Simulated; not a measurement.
# EuPtGe3

**The experiment.** The Crystallography Open Database holds a measured cell of tetragonal EuPtGe3 (space group I4mm) at 293 K (2006): a, c = 4.463, 10.062 Å, 20.05 Å³/atom.

Method: PBE, scalar-relativistic; collinear spin; PAW, 420 eV, Γ-centred 10×10×10 mesh, 0.05 eV Gaussian smearing; PAW files: the program's generated set soft_2.

```
Eu Ge Pt
1.0
    -2.25673    2.25673    5.05649
     2.25673   -2.25673    5.05649
     2.25673    2.25673   -5.05649
Eu Ge Pt
1 3 1
Direct
  0.99825 0.99825 0.00000
  0.40458 0.40458 0.00000
  0.75751 0.25751 0.50000
  0.25751 0.75751 0.50000
  0.64792 0.64792 0.00000
```

The chain of runs began from a measured cell (COD), expanded in volume.

Magnetic state: ferromagnetic, site spin moments Eu 6.76 μB.

The geometry was relaxed with PBE and stays fixed; the gap of the first row includes a band path, the others are on their meshes. A negative pressure means that the level wants a smaller cell.

| level | k-mesh | gap (eV) | P (GPa) | largest spin moment (μB) | f electrons (Löwdin) |
| --- | --- | --- | --- | --- | --- |
| PBE | 10×10×10 | metal | 0.0 | 6.76 | 6.84 |
| LDA | 10×10×10 | metal | -6.8 | 6.75 | 6.84 |

Q: And under PBEsol (10×10×10): gap, the largest spin moment, pressure?

A: Gap zero (metallic), pressure -4.3 GPa, largest spin moment 6.75 μB.

**Why the levels differ.**

To first order a pressure P at this geometry moves the equilibrium volume by ΔV/V ≈ P/B0, with B0 = 85 GPa from PBE's equation of state: PBEsol −4.27/84.5 = −5.0 %, about 19.6 Å³/atom; LDA −6.76/84.5 = −8.0 %, about 19.0 Å³/atom (from 20.60). These are estimates, not relaxations, and those over 6 % overshoot where the cell shrinks, since it stiffens.

The database's cell has 20.05 Å³/atom; among these estimates PBEsol comes closest, with PBE about as close.

The pressures rise from LDA over PBEsol to PBE. The gradient terms favour an uneven density and so weaken the binding; PBEsol's are smaller than PBE's, and LDA has none.

**Against experiment.** PBE gives 4.513, 10.113 Å and 20.60 Å³/atom, +2.8 % in volume (+0.9 % in length) from the database's cell. PBE usually overestimates volumes by a few per cent. Spin–orbit coupling, left out, also moves the volume of such heavy elements' compounds.

No row holds spin–orbit coupling, which matters for elements this heavy.

Without a U the 4f levels of Eu lie too near the Fermi level, so their share of the states there, and what hangs on it, is overstated. The run wasn't fully tested for a lower electronic state.

Pressures are a third of the stress tensor's trace.

The Eu spin moment of 6.76 μB and the f count of 6.84 point to divalent Eu with a half-filled 4f shell. Strong intra-atomic exchange keeps this shell fully polarised, which is why the moment hardly changes between functionals while the pressure changes a lot. With no orbital moment in the ionic ground term, the spin accounts for nearly all of the local moment. Eu gives its two valence electrons largely to the Pt–Ge framework, whose broad, covalently mixed bands probably carry most of the metallic conduction.

PBE's expansion relative to experiment is uneven: a grows proportionally more than c, so the error is not a simple uniform scaling of the cell. The measured cell also includes thermal expansion, which the static calculation lacks. A comparison at low temperature would therefore tend to favour PBEsol over PBE.

The ferromagnetic solution establishes a robust local moment but not the magnetic ground state, since no antiparallel arrangement of the Eu moments was compared.

Cost: 9 of the runs behind this (inputs of 5 atoms) needed 41 s to 3.7 min of wall time each (median 3 min), on 4 threads of Arm Neoverse V1. Among them: PBEsol single point, 41 s; LDA single point, 45 s; PBE fixed-volume relaxation (6 runs), 2.8 to 3.2 min each. Launch command: `dft run input.yaml --threads 4 --pin off --max-ram 7168MiB --backend cpu --events-out ev --progress --plain --runs-dir out`. This isn't a like-for-like benchmark. The hosts were shared, and the program was a development build.
